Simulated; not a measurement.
# Li across functionals

```
CELL_PARAMETERS angstrom
0.00000 2.20200 2.20200
2.20200 0.00000 2.20200
2.20200 2.20200 0.00000
ATOMIC_POSITIONS crystal
Li 0.00000 0.00000 0.00000
```

The cell is COD entry 9008473, as deposited and not checked against the literature; nothing was relaxed.

One fixed cell is solved with several functionals by all-electron LAPW, scalar-relativistically. A positive pressure means that the functional wants a larger cell.

Numerical set-up: a Γ-centred 16×16×16 k mesh, Fermi–Dirac smearing of 0.05 eV, basis error target 0.5 meV/atom, no spin polarisation.

| setting | P (GPa) | lowest level at Γ above −25 eV, from the valence-band top or, without a gap, the Fermi level (eV) |
| --- | --- | --- |
| PBE | -0.70 | -3.48 |
| LDA | -1.47 | -3.43 |
| PBEsol | -0.70 | -3.48 |
| r²SCAN | -0.23 | -3.83 |

Cost: 4 timed runs behind this took 1.6 to 2.4 s of wall time each, on one thread of AMD EPYC 7B13 (Zen 3) or Arm Neoverse V2. The hosts were shared, and the program was a development build.
